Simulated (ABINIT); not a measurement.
Runs of ABINIT 10.8.3 (patched build) on SiO2 (Cristobalite). It takes space group P4_12_12 (No. 92, tetragonal). The conventional cell has a = 4.982 Å, b = 4.982 Å, c = 6.963 Å, α = 90.00°, β = 90.00°, γ = 90.00°. Si (site symmetry 2) is surrounded by 4 O at 1.60 to 1.61 Å. O (site symmetry 1) has 2 Si at 1.60 to 1.61 Å as nearest neighbours. 

| task | level | potentials or basis | cell | k mesh | cutoff (eV) | cell freedom (optcell) | cutoff smearing ecutsm (Ha) | optimiser (ionmov) | force stop (Ha/bohr) | fine-grid cutoff | mesh quality | gap on the mesh (eV) | pressure (GPa) | relaxed volume (Å³/atom) | largest force (eV/Å) |
| --- | --- | --- | --- | --- | --- | --- | --- | --- | --- | --- | --- | --- | --- | --- | --- |
| relaxation of cell and atoms | PBEsol | JTH PAW PBE v2.0 | relaxed | 3 × 3 × 2 | 626 | 2 | 0.5 | 2 | 0.0002 | 1224.51 eV | coarse | (c) | 0.0 | 14.99 | - |
| band structure | LDA | JTH PAW LDA v2.0 | as given | 6 × 6 × 4 | 626 | - | - | - | - | 1224.51 eV | not flagged | (b) | -1.1 | - | (d) |
| band structure | r2SCAN | JTH PAW PBE v2.0 | as given | 5 × 5 × 3 | 762 | - | - | - | - | 1360.57 eV | not flagged | 6.38 | - | - | 0.19 |
| band structure | PBE | JTH PAW PBE v2.0 | as given | 6 × 6 × 4 | 626 | - | - | - | - | 1224.51 eV | not flagged | 5.75 | 4.5 | - | 0.29 |
| relaxation of cell and atoms | LDA | JTH PAW LDA v2.0 | relaxed | 3 × 3 × 2 | 626 | 2 | 0.5 | 2 | 5e-05 | 1224.51 eV | coarse | (a) | 0.0 | 14.17 | - |

Alike in all rows: no spin polarisation; smearing fermi-dirac 0.05 eV.

Question: Estimate the missing entries.

Answer: (a) 5.54; (b) 5.50; (c) 5.60; (d) 0.17.

Caveats: some runs use coarse meshes; the cell was measured hot, at 340 K (some runs); the PAW data sets were made with another functional, which shifts forces and pressure a little (some runs); an odd mesh through Γ misses points on the zone boundary, where band edges often lie (some runs).

Not every run made on this cell is shown here.

Wall-clock times with 12 atoms in the input: PBEsol cell relaxation, 7.1 min on 4 MPI ranks; LDA cell relaxation, 15 min on one thread; r2SCAN band structure, 17 min on 4 MPI ranks; LDA band structure, 18 min on one thread; PBE band structure, 28 min on one thread. They ran on various AMD EPYC, Arm Neoverse and Intel Xeon processors. Launch command of the longest: `abinit run.abi > log 2>&1`. The times give a sense of scale, and aren't a controlled comparison. The hosts were shared with other jobs.
